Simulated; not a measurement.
The system is LuAs.

```
Lu As
1.0
     0.00000    2.83819    2.83819
     2.83819    0.00000    2.83819
     2.83819    2.83819    0.00000
Lu As
1 1
Cartesian
  2.8382 2.8382 2.8382
  0.0000 0.0000 0.0000
```

The cell is a database's computed one.

| Item | Value |
| --- | --- |
| Program | unnamed code |
| Task | relaxation of cell and atoms |
| Functional | PBEsol |
| Potentials or basis | all-electron LAPW, scalar-relativistic |
| Basis error allowed | 0.001 eV/atom |
| k mesh | 8 × 8 × 8 |
| Occupations | fermi-dirac, width 0.05 eV |
| Spin | no spin polarisation |

At the start: volume 22.86 Å³/atom.

Problem. Where does the relaxation end?

Solution. Over 4 steps the energy falls by 7.0 meV/atom and the volume is 22.08 Å³/atom (-3.4 %); space group Fm-3m (No. 225, to 0.05 Å).

The path:
```csv
step,energy change (eV),largest force (eV/Å),volume (Å³)
1,0.0000,0.0000,45.73
2,-0.0139,0.0000,44.26
3,-0.0139,0.0000,44.17
4,-0.0139,0.0000,44.17
```

Final structure:
```xyz
2
Lattice="0.0000 2.8056 2.8056 2.8056 0.0000 2.8056 2.8056 2.8056 0.0000" Properties=species:S:1:pos:R:3 pbc="T T T"
Lu    2.8056    2.8056    2.8056
As    0.0000    0.0000    0.0000
```

Run time: the PBEsol cell relaxation behind this (2 atoms in its input) needed 32 s on one thread of AMD EPYC 7R43 (Zen 3), with a peak memory of 0.38 GiB. The command was `dft run input.yaml --threads 1 --pin off --max-ram 3072MiB --backend cpu --events-out ev --progress --plain --runs-dir out`. The host was shared with other jobs. The program was a development build.
